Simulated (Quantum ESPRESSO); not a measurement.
## TiSi under changes of volume

One of the cells (14.684 Å³/atom); the others are scaled copies at fixed shape and fractional positions:

```
Ti Si
1.0
     3.79895    0.00000    0.00000
     0.00000    1.80670    2.13948
     0.00000   -1.80670    2.13948
Ti Si
1 1
Direct
  0.00000 0.04484 0.04484
  0.50000 0.55666 0.55666
```

The cell comes from a database or a generator and needn't be the stable form of this composition.

- Program: Quantum ESPRESSO 7.5
- Functional: PBEsol
- Potentials or basis: GBRV 1.5 PBEsol
- Cutoff: 612 eV
- Density cutoff: 4898 eV
- k mesh: 7 × 10 × 10
- Occupations: fermi-dirac, width 0.05 eV
- Spin: no spin polarisation

```tsv
volume (Å³/atom)	energy over the lowest point (meV/atom)	pressure (GPa)	largest force (eV/Å)
13.803	5.27	4.6	0.060
14.097	0.00	1.2	0.054
14.391	0.54	-1.8	0.048
14.684	6.34	-4.5	0.042
14.978	?	?	?
15.272	31.73	-9.2	0.029
15.566	50.41	-11.2	0.024
```

What does the run at 14.978 Å³/atom give?

Energy over the lowest point 16.89 meV/atom; pressure -7.0 GPa; largest force 0.036 eV/Å.

Worked out: A Birch-Murnaghan fit of order 3 (a polynomial in V^(-2/3)) to the other rows has its minimum at 14.21 Å³/atom with B0 = V·E''(V) = 148 GPa and B' = 4.0 at fixed shape and positions, which overstates the stiffness. It gives 16.89 meV/atom at 14.978 Å³/atom, against the run's 16.89, and -dE/dV = -7.0 GPa, against -7.0.

Energies are extrapolated to zero smearing.

Timing: 7 timed runs behind this (PBEsol single point; inputs of 2 atoms) took 11 to 12 s of wall time each (median 12 s), on 2 MPI ranks of Arm Neoverse V2. Launch command: `OMP_NUM_THREADS=1 mpirun -n 2 pw.x -nk 2 -in pw.in > pw.out`. The hosts were shared, so the times are rough.
